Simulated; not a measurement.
SiRu2: competing structures

The calculation used an electronic-structure code, DFT PBE, scalar-relativistic, plane waves, PAW. Settings: cutoff 420 eV, Γ-centred meshes spaced at most about 0.3 Å⁻¹, and about 0.25 Å⁻¹ or finer for metals (2π included), Gaussian smearing. No spin polarisation.

Energies over the elements count from the elements' standard structures at the same level, with no fitted energy shifts.

These are static total energies at zero pressure. The comparison covers the computed candidates alone.

Invented guesses and database cells were relaxed alike, and ends that match in structure were merged. ΔE counts from the first row. Coordination counts Si atoms around Ru (those within 1.25 times the shortest such distance or 1.15 times the sum of covalent radii; a plus sign parts nearer from farther groups; a slash parts the counts of unlike sites). The ends were matched against large subsets of the Crystallography Open Database and the Materials Project, so a missing match doesn't prove that a structure is unreported.

```
#              reached from  type and space group  atoms  Å³/atom  coordination  ΔE (meV/atom)  gap on mesh (eV)       in databases
1  a Materials Project cell         Pnma (No. 62)     12     13.3    Ru 3+2/4+1              0              0.00  Materials Project
2               random cell       P-6m2 (No. 187)      3     14.1          Ru 3            366              0.00           no match
3               random cell       F-43m (No. 216)      3     15.8        Ru 4/6            405              0.00           no match
4               random cell    P4_2/mcm (No. 132)      6     15.9          Ru 2           1001              0.00           no match
```

The lowest: Space group Pnma (No. 62), orthorhombic, a = 5.304 Å, b = 4.030 Å, c = 7.442 Å. Around Si lie 7 Ru at 2.46–2.51 Å and 3 Ru at 2.84–2.89 Å; around Ru on its first site lie 3 Si at 2.46–2.51 Å, 8 Ru at 2.71–2.85 Å and 2 Si at 2.89 Å; around Ru on its second site lie 4 Si at 2.46–2.51 Å, 8 Ru at 2.75–2.85 Å and 1 Si at 2.84 Å. Its energy over the elements is −0.39 eV/atom. A negative formation energy is needed for stability but isn't enough: competing phases decide. Materials Project cells can be hypothetical, and an observed structure of this formula, if there is one, may be missing.

```cif
data_structure
_symmetry_space_group_name_H-M 'Pnma'
_symmetry_Int_Tables_number 62
_cell_length_a 5.3038
_cell_length_b 4.0301
_cell_length_c 7.4425
_cell_angle_alpha 90.000
_cell_angle_beta 90.000
_cell_angle_gamma 90.000
_cell_volume 159.08
loop_
_atom_site_label
_atom_site_type_symbol
_atom_site_symmetry_multiplicity
_atom_site_Wyckoff_symbol
_atom_site_fract_x
_atom_site_fract_y
_atom_site_fract_z
_atom_site_occupancy
Si1 Si 4 c 0.29920 0.25000 0.90176 1
Ru1 Ru 4 c 0.51399 0.75000 0.78792 1
Ru2 Ru 4 c 0.83337 0.25000 0.93485 1
```

The second: Space group P-6m2 (No. 187), hexagonal, a = 2.829 Å, c = 6.107 Å. Around Si lie 6 Ru at 2.41 Å and 6 Si at 2.83 Å; around Ru lie 3 Si at 2.41 Å, 1 Ru at 2.56 Å and 6 Ru at 2.83 Å. Counting Si atoms around Ru, the first has Ru 3+2/4+1 and the second has Ru 3. Shaken at random and relaxed again, row 3 came back. Cells without such a test can be saddle points.

```cif
data_structure
_symmetry_space_group_name_H-M 'P-6m2'
_symmetry_Int_Tables_number 187
_cell_length_a 2.8294
_cell_length_b 2.8294
_cell_length_c 6.1074
_cell_angle_alpha 90.000
_cell_angle_beta 90.000
_cell_angle_gamma 120.000
_cell_volume 42.34
loop_
_atom_site_label
_atom_site_type_symbol
_atom_site_symmetry_multiplicity
_atom_site_Wyckoff_symbol
_atom_site_fract_x
_atom_site_fract_y
_atom_site_fract_z
_atom_site_occupancy
Si1 Si 1 f 0.66667 0.33333 0.50000 1
Ru1 Ru 2 h 0.33333 0.66667 0.20927 1
```

Some types were kept out of the candidates beforehand, so the set may lack a known form.
